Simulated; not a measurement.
Computed with DFT PBE, scalar-relativistic, plane waves, PAW. Settings: cutoff 420 eV, Γ-centred meshes no coarser than 0.19 Å⁻¹ for metals and 0.3 Å⁻¹ for insulators (2π included), Gaussian smearing.

These are static lattice energies at zero pressure. Only the structures computed here compete, so a lower one can exist. The k mesh leaves about 4 meV/atom of noise in metals. Spin–orbit coupling is left out. No run is spin-polarised.

3 distinct structures were compared, and 2 of them are shown here.

Q: Which of these relaxed structures of Y₂BiO₂ is the lowest in energy?
A.

```xyz
5
Lattice="-1.9431 1.9431 6.7892 1.9431 -1.9431 6.7892 1.9431 1.9431 -6.7892" Properties=species:S:1:pos:R:3 pbc="T T T"
Y     0.0000    0.0000    9.0836
Y     0.0000    0.0000    4.4949
Bi    0.0000    0.0000    0.0000
O     0.0000    1.9431    3.3946
O     1.9431    0.0000    3.3946
```

B.

```xyz
10
Lattice="-3.0591 6.9345 2.8813 3.0591 -6.9345 2.8813 3.0591 6.9345 -2.8813" Properties=species:S:1:pos:R:3 pbc="T T T"
Y     1.2639    2.2842    2.8813
Y     1.7951    4.6503    0.0000
Y     4.8542    2.2842    0.0000
Y    -1.7951    4.6503    2.8813
Bi    3.0591    0.0000    1.4407
Bi    0.0000    6.9345    1.4407
O     2.2700    4.1107    2.8813
O     0.7891    2.8238    0.0000
O     3.8481    4.1107    0.0000
O    -0.7891    2.8238    2.8813
```

A: A. The I4/mmm (No. 139) one; the other lies 576 meV/atom higher.

Wall-clock times, where recorded: PBE relaxation (2 atoms), 87 s on one thread; PBE cell relaxation (5 runs, 2 to 10 atoms), 13 s to 31 min each on 1 to 4 threads. They ran on various AMD EPYC, Arm Neoverse and Intel Xeon processors (where recorded). The times give a sense of scale, and aren't a controlled comparison. Some hosts were shared, and the program was a development build.
